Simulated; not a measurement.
# InSe: stiffness from a series of strains

```xyz
4
Lattice="2.0000 1.1547 8.3167 -2.0000 1.1547 8.3167 0.0000 -2.3094 8.3167" Properties=species:S:1:pos:R:3 pbc="T T T"
In    0.0000    0.0000    0.0000
In    0.0000    0.0000    2.7994
Se    0.0000    0.0000   15.3567
Se    0.0000    0.0000   20.7085
```

Atom numbers follow the list: In1, In2, Se3, Se4.

The cell is COD entry 1534648, which may be a prediction rather than a measurement; nothing was relaxed.

Spin–orbit coupling is left out, though it moves levels of the heavy atoms by tenths of an eV or more.

These are results of DFT, PBE, all-electron LAPW, scalar-relativistic, not measurements.

Settings: a Γ-centred 7×7×7 k mesh, Fermi–Dirac smearing of 0.01 eV, basis error target 1 meV/atom, no spin polarisation.

The strain is applied along the Cartesian axes of the cell as listed (γ is the engineering shear, twice εxy = εyz = εzx). Fractional coordinates are held (clamped ions).

σ is the change of stress from the unstrained cell, whose pressure is 2.91 GPa (positive in compression); in σ tension is positive, so slopes are stress–strain coefficients at that pressure.

Only quantities that a quadratic follows smoothly over the whole series are listed; rougher ones are left out.

```
      γ  σxy (GPa)  σyz (GPa)
-0.0300      -1.12      -1.18
-0.0200      -0.74      -0.78
-0.0100      -0.36      -0.38
 0.0000       0.00       0.00
 0.0200       0.71       0.74
 0.0300       1.05       1.10
```

Q: Fit the series and read off the stiffness at zero strain.

A: Least-squares fits y = p0 + p1 x + p2 x² to the rows give σxy (GPa): p1 = 36.2, p2 = -42; σyz (GPa): p1 = 38, p2 = -46.

Q: One run, at γ = 0.0100, is withheld. Predict its row.

A: The fits give 0.36, 0.38; the run gave 0.36, 0.38.

Timing: 7 timed runs behind this (inputs of 4 atoms) took 2.8 to 7.7 min of wall time each (median 6.1 min), on one thread of Arm Neoverse V2 or Intel Xeon Platinum 8488C (Sapphire Rapids). Launch command: `dft run input.yaml --threads 1 --pin off --max-ram 4096MiB --backend cpu --events-out ev --progress --plain --runs-dir out`. The hosts were shared, and the program was a development build.
